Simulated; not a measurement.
Runs of the program on I. The structure is tetragonal, space group I4/mmm (No. 139). Conventional cell: a = 3.235 Å, b = 3.235 Å, c = 8.530 Å, α = 90.00°, β = 90.00°, γ = 90.00°. I (site symmetry 4/mmm) is surrounded by 4 I at 3.23 Å.

```csv
task,level,potentials or basis,spin,cell,k mesh,cutoff (eV),smearing,basis error allowed,mesh quality,gap on the mesh (eV),pressure (GPa),moment (μB)
single point,revPBE+D3(BJ),"all-electron LAPW, scalar-relativistic","non-collinear, random start",cell strained at random at fixed volume,8 × 8 × 8,143,gaussian 0.1 eV,0.002 eV/atom,coarse,none,-1.4,0.00
density of states,PBEsol+D3(BJ),"all-electron LAPW, inner shells corrected to Dirac's equation",off,cell strained at random at fixed volume,11 × 11 × 11,167,fermi-dirac 0.025 eV,0.001 eV/atom,not flagged,none,-2.1,-
single point,PBE,"all-electron LAPW, scalar-relativistic",off,as given,7 × 7 × 7,136,fermi-dirac 0.04 eV,0.003 eV/atom,coarse,none,0.2,-
single point,r2SCAN,"all-electron LAPW, point nuclei","collinear, ferromagnetic start",as given,11 × 11 × 11,159,fermi-dirac 0.05 eV,0.001 eV/atom,not flagged,none,(a),0.00
```

Question: Estimate the missing entries.

Answer: (a) -0.3.

Caveats: some runs use coarse meshes; pairwise dispersion overbinds metals, which lowers pressure and volume (some runs); the starting moments weren't kept (some runs); an odd number of electrons without spin polarisation forces a metal (some runs); a magnetic or distorted state may lie lower (some runs); the k mesh is thin for a metal, which can move the energy by tens of meV per atom (some runs).

A k mesh can miss the band edges, and the runs leave out spin-orbit coupling on I.

A gap of «none» marks a metal or a gap under the smearing width.

Cost: 4 timed runs behind this took 3.8 to 75 s of wall time each, on one thread of Intel Xeon 6975P-C (Granite Rapids) or Intel Xeon Platinum 8259CL (Skylake/Cascade Lake). For example: PBE single point, 3.8 s; r2SCAN single point, 46 s; revPBE+D3(BJ) single point, 75 s. Launch command: `dft run input.yaml --threads 1 --pin off --max-ram 2560MiB --backend cpu --events-out ev --progress --plain --runs-dir out`. Each time covers all that its run computed. The hosts were shared with other jobs. The program was a development build.
